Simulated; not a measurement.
## What DFT gives for GdCo2B2

```
Gd B Co
1.0
    -1.78081    1.78081    4.75482
     1.78081   -1.78081    4.75482
     1.78081    1.78081   -4.75482
Gd B Co
1 2 2
Direct
  0.00000 0.00000 0.00000
  0.37500 0.37500 0.00000
  0.62500 0.62500 0.00000
  0.75000 0.25000 0.50000
  0.25000 0.75000 0.50000
```

Method: PBE, with U_eff = 7.49 eV on Gd f (all-electron-ortho-atomic projectors), collinear spin; PAW, plane waves to 420 eV, 7×7×7 Γ-centred mesh, fermi-dirac occupations (width 0.0806 eV), atoms fixed.

Magnetic state (reached from a saved solution, and it need not be the lowest): Gd1 up.

Problem. Where is the largest force?

Solution. The largest is on B3 (and as large on other atoms): 1.57 eV/Å, components (0.00, 0.00, 1.57). It makes 56° with the line to a nearest neighbour, Co4 at 2.14 Å.

Problem. Is the cell too large or too small?

Solution. The pressure is -7.4 GPa (compression positive), so with the atoms held at these fractions the cell would first shrink; the forces are large, so a full relaxation may end otherwise. The principal stresses -11.5, -5.4, -5.4 GPa differ, so its shape would change too.

Problem. Give the Bader charges.

Solution. Bader charges in e: Gd +1.54, Co -0.09, B -0.68. In the mean Gd gives up most and B takes most.

Problem. How large are the moments?

Solution. Gd1 +7.14 μB of spin moment in Bader basins; net size 7.11 μB a cell.

Problem. What do density and ELF say about some of the short contacts?

Solution. B–Co at 2.14 Å: least valence density 0.52 e/Å³ and ELF 0.52 there. B–B at 2.38 Å: least valence density 0.33 e/Å³ and ELF 0.76 there. Co–Co at 2.52 Å: least valence density 0.35 e/Å³ and ELF 0.32 there. Both are smooth PAW fields, read partly inside the augmentation spheres.

Problem. Metal or insulator?

Solution. It is a metal, with about 3.2 states/eV a cell as the mean within 0.25 eV of the Fermi level, mostly Co d (63 %), B p (15 %) and Gd d (15 %).

Origin: a database entry at a rescaled volume. Caveats: the k mesh is coarse if the cell is a metal; atoms or cell far from equilibrium.

The run behind this (5 atoms in its input) took 2.5 min (wall time) on one thread (processor not recorded). The program was a development build.
